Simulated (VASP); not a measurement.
# TiH2 (I4/mmm) in VASP: a series of runs

One crystal, TiH2, is run at these levels: SCAN+rVV10, PBE, PBE+D3, revTPSS+D4; tasks: molecular dynamics, relaxation of the atoms, single point.

All numbers are computed with VASP 6.6.1; they aren't measurements. Logs are shortened: lines on timing, memory, paths and dates and some standing lists are left out, and cuts for length are marked.

### 1 The undisturbed crystal

Symmetry: I4/mmm, No. 139, tetragonal system. The conventional cell has a = 3.193 Å, b = 3.193 Å, c = 4.267 Å, α = 90.00°, β = 90.00°, γ = 90.00°. Around Ti (site symmetry 4/mmm) lie 8 H at 1.92 Å. H (site symmetry -4m2) has 4 Ti at 1.92 Å and 2 H at 2.13 Å as nearest neighbours.

### 2 Molecular dynamics, SCAN+rVV10 (cell strained at random at fixed volume)

Input file INCAR:

```
ALGO     = Normal         # electronic algorithm
ANDERSEN_PROB= 0.0          
BPARAM   = 15.7         
CPARAM   = 0.0093       
EDIFF    = 1E-5           # SCF threshold, eV
ENCUT    = 300            # plane-wave cutoff, eV
IBRION   = 0              # ionic algorithm
ISIF     = 2              # what is computed and relaxed
ISMEAR   = 0              # smearing method
ISYM     = 0            
IVDW_NL  = 2            
LASPH    = T              # aspherical terms in the spheres
LCHARG   = F              # write CHGCAR
LMIXTAU  = T            
LREAL    = Auto         
LUSE_VDW = T            
LWAVE    = F              # write WAVECAR
MDALGO   = 1            
METAGGA  = SCAN           # meta-GGA
NELECT   = 48.1         
NELM     = 60             # most SCF steps
NELMIN   = 4            
NSW      = 40             # ionic steps
POTIM    = 0.5            # step
PREC     = Normal         # precision mode
RANDOM_SEED= 651987 0 0   
SIGMA    = 0.05           # smearing width, eV
TEBEG    = 1000         
TEEND    = 1000
```

Input file KPOINTS:

```
k-points
0
Gamma
  2 2 4
```

Input file POSCAR:

```
TiH2
1.0
   -3.1679620000      3.2844380000      4.3547540000
    3.1488520000     -3.1084880000      4.2087920000
    1.5947880000      1.5650520000     -2.1115460000
Ti H
4 8
Direct
    0.0000000000      0.0000000000      0.0000000000
    0.0000000000      0.5000000000      0.0000000000
    0.5000000000      0.0000000000      0.0000000000
    0.5000000000      0.5000000000      0.0000000000
    0.1250000000      0.3750000000      0.5000000000
    0.1250000000      0.8750000000      0.5000000000
    0.6250000000      0.3750000000      0.5000000000
    0.6250000000      0.8750000000      0.5000000000
    0.3750000000      0.1250000000      0.5000000000
    0.3750000000      0.6250000000      0.5000000000
    0.8750000000      0.1250000000      0.5000000000
    0.8750000000      0.6250000000      0.5000000000
```

Potentials or basis: VASP PAW PBE potentials, release 64 (Ti_pv, H).

Started as:

```bash
cat potpaw_PBE.64/Ti_pv/POTCAR potpaw_PBE.64/H/POTCAR > POTCAR
mpirun -np 1 vasp_std > vasp.out
```

OUTCAR:

```text
BPARAM = 15.7
   EDIFF = 1E-5
   ENCUT = 300
   IBRION = 0
   ISIF = 2
   ISMEAR = 0
   ISYM = 0
   IVDW_NL = 2
   LASPH = T
   LREAL = Auto
   METAGGA = SCAN
   NELECT = 48.1
   NELM = 60
   NELMIN = 4
   NSW = 40
   POTIM = 0.5
   PREC = Normal
   TEBEG = 1000

 ion  position               nearest neighbor table
   1  0.000  0.000  0.000-   6 1.89  11 1.89   5 1.91  12 1.91  11 1.92   6 1.92   9 1.96   8 1.96
                             2 3.05   2 3.05   3 3.15   3 3.15   4 3.16   4 3.16   2 3.17   2 3.17
   2  0.000  0.500  0.000-   5 1.89  12 1.89  11 1.91   6 1.91  12 1.92   5 1.92  10 1.96   7 1.96
                             1 3.05   1 3.05   4 3.15   4 3.15   3 3.16   3 3.16   1 3.17   1 3.17
   3  0.500  0.000  0.000-   8 1.89   9 1.89   7 1.91  10 1.91   9 1.92   8 1.92   6 1.96  11 1.96
                             4 3.05   4 3.05   1 3.15   1 3.15   2 3.16   2 3.16   4 3.17   4 3.17
   4  0.500  0.500  0.000-   7 1.89  10 1.89   9 1.91   8 1.91  10 1.92   7 1.92   5 1.96  12 1.96
                             3 3.05   3 3.05   2 3.15   2 3.15   1 3.16   1 3.16   3 3.17   3 3.17
   5  0.125  0.375  0.500-   2 1.89   1 1.91   2 1.92   4 1.96
   6  0.125  0.875  0.500-   1 1.89   2 1.91   1 1.92   3 1.96
   7  0.625  0.375  0.500-   4 1.89   3 1.91   4 1.92   2 1.96
   8  0.625  0.875  0.500-   3 1.89   4 1.91   3 1.92   1 1.96
   9  0.375  0.125  0.500-   3 1.89   4 1.91   3 1.92   1 1.96
  10  0.375  0.625  0.500-   4 1.89   3 1.91   4 1.92   2 1.96
  11  0.875  0.125  0.500-   1 1.89   2 1.91   1 1.92   3 1.96
  12  0.875  0.625  0.500-   2 1.89   1 1.91   2 1.92   4 1.96

IMPORTANT INFORMATION: All symmetrisations will be switched off!
NOSYMM: (Re-)initialisation of all symmetry stuff for point group C_1.

----------------------------------------------------------------------------------------

                                     Primitive cell

  volume of cell :      87.0062

  direct lattice vectors                    reciprocal lattice vectors
    -3.167962000  3.284438000  4.354754000    -0.000267371  0.153564599  0.113618260
     3.148852000 -3.108488000  4.208792000     0.158042228 -0.002937858  0.117187098
     1.594788000  1.565052000 -2.111546000     0.314462734  0.310848648 -0.005685079

  length of vectors
     6.307725312  6.106709152  3.074306920     0.191026874  0.196770914  0.442205850

  position of ions in fractional coordinates (direct lattice)
     0.000000000  0.000000000  0.000000000
     0.000000000  0.500000000  1.000000000
     0.500000000  0.000000000  0.000000000
     0.500000000  0.500000000  1.000000000
     0.125000000  0.375000000  0.500000000
     0.125000000  0.875000000  0.500000000
     0.625000000  0.375000000  0.500000000
     0.625000000  0.875000000  0.500000000
     0.375000000  0.125000000  0.500000000
     0.375000000  0.625000000  0.500000000
     0.875000000  0.125000000  0.500000000
     0.875000000  0.625000000  0.500000000

  ion indices of the primitive-cell ions
   primitive index   ion index
                 1           1
                 2           2
                 3           3
                 4           4
                 5           5
                 6           6
                 7           7
                 8           8
                 9           9
                10          10
                11          11
                12          12

----------------------------------------------------------------------------------------

 KPOINTS: k-points

Automatic generation of k-mesh.
 Grid dimensions read from file:
 generate k-points for:    2    2    4

 Generating k-lattice:

  Cartesian coordinates                     Fractional coordinates (reciprocal lattice)
    -0.000133685  0.076782300  0.056809130     0.500000000  0.000000000  0.000000000
     0.079021114 -0.001468929  0.058593549     0.000000000  0.500000000 -0.000000000
     0.078615684  0.077712162 -0.001421270     0.000000000 -0.000000000  0.250000000

  Length of vectors
     0.095513437  0.098385457  0.110551462

  Shift w.r.t. Gamma in fractional coordinates (k-lattice)
     0.000000000  0.000000000  0.000000000

 Subroutine IBZKPT returns following result:
 ===========================================

 Found     12 irreducible k-points:

 Following reciprocal coordinates:
            Coordinates               Weight
  0.000000  0.000000  0.000000      1.000000
  0.500000 -0.000000  0.000000      1.000000
  0.000000  0.500000 -0.000000      1.000000
  0.500000  0.500000  0.000000      1.000000
 -0.000000  0.000000  0.250000      2.000000
  0.500000  0.000000  0.250000      2.000000
 -0.000000  0.500000  0.250000      2.000000
  0.500000  0.500000  0.250000      2.000000
 -0.000000  0.000000  0.500000      1.000000
  0.500000  0.000000  0.500000      1.000000
 -0.000000  0.500000  0.500000      1.000000
  0.500000  0.500000  0.500000      1.000000
   k-points           NKPTS =     12   k-points in BZ     NKDIM =     12   number of bands    NBANDS=     31
   number of dos      NEDOS =    301   number of ions     NIONS =     12
   total plane-waves  NPLWV =  10976
   dimension x,y,z NGX =    28 NGY =   28 NGZ =   14
   dimension x,y,z NGXF=    56 NGYF=   56 NGZF=   28
   ions per type =               4   8
   NGX,Y,Z   is equivalent  to a cutoff of   7.38,  7.62,  7.57 a.u.
   NGXF,Y,Z  is equivalent  to a cutoff of  14.76, 15.25, 15.14 a.u.
 SYSTEM =  unknown system
   PREC   = normal    normal or accurate (medium, high low for compatibility)
   ISTART =      0    job   : 0-new  1-cont  2-samecut
   ICHARG =      2    charge: 1-file 2-atom 10-const
   ISPIN  =      1    spin polarized calculation?
   LNONCOLLINEAR =      F non collinear calculations
   LSORBIT =      F    spin-orbit coupling
   LASPH  =      T    aspherical Exc in radial PAW
   ENCUT  =  300.0 eV  22.05 Ry    4.70 a.u.   8.91  8.62  4.34*2*pi/ulx,y,z
   NELM   =     60;   NELMIN=  4; NELMDL= -5     # of ELM steps
   EDIFF  = 0.1E-04   stopping-criterion for ELM
   LREAL  =      T    real-space projection
   EDIFFG = 0.1E-03   stopping-criterion for IOM
   NSW    =     40    number of steps for IOM
   IBRION =      0    ionic relax: 0-MD 1-quasi-New 2-CG
   NFREE  =      0    steps in history (QN), initial steepest desc. (CG)
   ISIF   =      2    stress and relaxation
   ISYM   =      0    0-nonsym 1-usesym 2-fastsym
   POTIM  = 0.5000    time-step for ionic-motion
   TEBEG  = 1000.0;   TEEND  =1000.0 temperature during run
   PSTRESS=    0.0 pullay stress
   NELECT =      48.1000    total number of electrons
   NUPDOWN=      -1.0000    fix difference up-down
   EMIN   =  10.00;   EMAX   =-10.00  energy-range for DOS
   EFERMI =   0.00;   METHOD = LEGACY
   ISMEAR =     0;   SIGMA  =   0.05  broadening in eV -4-tet -1-fermi 0-gaus
   EFERMI_NEDOS =   21; number of points for ismear=-14 and -15
   IALGO  =     38    algorithm
   IMIX   =      4    mixing-type and parameters
     AMIX     =   0.40;   BMIX     =  1.00
     AMIX_MAG =   1.60;   BMIX_MAG =  1.00
  volume/ion in A,a.u.               =       7.25        48.93
  Fermi-wavevector in a.u.,A,eV,Ry     =   1.343610  2.539054 24.562415  1.805287
  Thomas-Fermi vector in A             =   2.471670
   LORBIT       =      0    0 simple, 1 ext, 2 COOP (PROOUT), +10 PAW based schemes
   METAGGA = SCAN    functional components
   LHFCALC =     F    Hartree Fock is set to
   AEXX    =    0.0000 exact exchange contribution
   IVDW_NL    =     2    kernel type
   BPARAM     =15.7000
   IVDW    =     0    specifies the selected vdW correction
   LEPSILON=     F    determine dielectric tensor
   LRPA    =     F    only Hartree local field effects (RPA)
 molecular dynamics for ions
 non-spin polarized calculation
 Gauss-broadening in eV      SIGMA  =   0.05
  energy-cutoff  :      300.00
  volume of cell :       87.01
 maximum number of plane-waves:      1042
   NGX = 17   NGY = 17   NGZ =  9

--------------------------------------- Ionic step        1  -------------------------------------------

 number of electron      48.0999979 magnetization

 Free energy of the ion-electron system (eV)
  ---------------------------------------------------
  ext. energy  EPLUGINS =         0.00000000
  ---------------------------------------------------
  free energy    TOTEN  =       -96.91057091 eV

  energy without entropy =      -96.90121981  energy(sigma->0) =      -96.90589536

------------------------ aborting loop because EDIFF is reached ----------------------------------------

  FORCE on cell =-STRESS in cart. coord.  units (eV):
  Direction    XX          YY          ZZ          XY          YZ          ZX
  --------------------------------------------------------------------------------------
  -------------------------------------------------------------------------------------
  Total       -1.6260333     -2.9933394     -4.2095556     -0.0902007     -0.5305874      0.2984729
  in kB      -29.9426112    -55.1208874    -77.5169152     -1.6610019     -9.7705089      5.4962324
  external PRESSURE =     -54.1934713 kB  Pullay stress =       0.0000000 kB
[... 145 lines left out ...]
  ENERGY OF THE ELECTRON-ION-THERMOSTAT SYSTEM (eV)
  ---------------------------------------------------
% ion-electron   TOTEN  =       -96.870951  see above
  kinetic energy EKIN   =         1.387794
  kin. lattice  EKIN_LAT=         0.000000  (temperature  976.04 K)
  nose potential ES     =         0.000000
  nose kinetic   EPS    =         0.000000
  ---------------------------------------------------
  total energy   ETOTAL =       -95.483157 eV

[... ionic steps 4 to 37 ...]

--------------------------------------- Ionic step       38  -------------------------------------------

 number of electron      48.0999991 magnetization

------------------------ aborting loop because EDIFF is reached ----------------------------------------

  FORCE on cell =-STRESS in cart. coord.  units (eV):
  Direction    XX          YY          ZZ          XY          YZ          ZX
  --------------------------------------------------------------------------------------
  -------------------------------------------------------------------------------------
  Total        0.0234664     -2.0179382     -2.5185276     -0.5796924     -0.8554556      0.9923939
  in kB        0.4321219    -37.1593494    -46.3774595    -10.6747523    -15.7527983     18.2744509
  external PRESSURE =     -27.7015624 kB  Pullay stress =       0.0000000 kB
[... 89 lines left out ...]
  ENERGY OF THE ELECTRON-ION-THERMOSTAT SYSTEM (eV)
  ---------------------------------------------------
% ion-electron   TOTEN  =       -96.114296  see above
  kinetic energy EKIN   =         0.631188
  kin. lattice  EKIN_LAT=         0.000000  (temperature  443.91 K)
  nose potential ES     =         0.000000
  nose kinetic   EPS    =         0.000000
  ---------------------------------------------------
  total energy   ETOTAL =       -95.483108 eV

--------------------------------------- Ionic step       40  -------------------------------------------

 number of electron      48.0999989 magnetization

 Free energy of the ion-electron system (eV)
  ---------------------------------------------------
  ext. energy  EPLUGINS =         0.00000000
  ---------------------------------------------------
  free energy    TOTEN  =       -96.06744313 eV

  energy without entropy =      -96.05849930  energy(sigma->0) =      -96.06297121

 E-fermi :   5.8914     XC(G=0): -12.3611

 val. band max:        5.8643289677   @ k =  -0.0000   0.5000   0.2500
 cond. band min:       5.9024403331   @ k =   0.5000   0.5000   0.2500
 fundamental gap:      0.0381113655
 Fermi energy:         5.8914447894

 k-point     1 :       0.0000    0.0000    0.0000
  band No.  band energies     occupation
      1     -29.4258      2.00000
      2     -29.3780      2.00000
      3     -29.3720      2.00000
      4     -29.1309      2.00000
      5     -29.0903      2.00000
      6     -29.0674      2.00000
[... 442 lines left out ...]
  ENERGY OF THE ELECTRON-ION-THERMOSTAT SYSTEM (eV)
  ---------------------------------------------------
% ion-electron   TOTEN  =       -96.067443  see above
  kinetic energy EKIN   =         0.584581
  kin. lattice  EKIN_LAT=         0.000000  (temperature  411.14 K)
  nose potential ES     =         0.000000
  nose kinetic   EPS    =         0.000000
  ---------------------------------------------------
  total energy   ETOTAL =       -95.482863 eV
```

Run time: 24 min. Hardware: 1 thread of Intel Xeon Platinum 8488C (Sapphire Rapids), shared host; peak memory 0.22 GiB.

These settings aren't checked as converged (typed here: ENCUT = 300; NELECT = 48.1): the numbers below hold their error.

Caveat: the k mesh is coarse (spacing up to 0.69 Å⁻¹), so the values aren't converged; the cell is charged against a uniform background, so pressure and absolute levels hang on convention; the cutoff is under 1.25 times the usual one of these potentials, so pressure, stress and relaxed cells hold a basis-set (Pulay) error; the PAW data sets were made with another functional, which shifts forces and pressure a little.

(Part 1 of 2 ends here.)
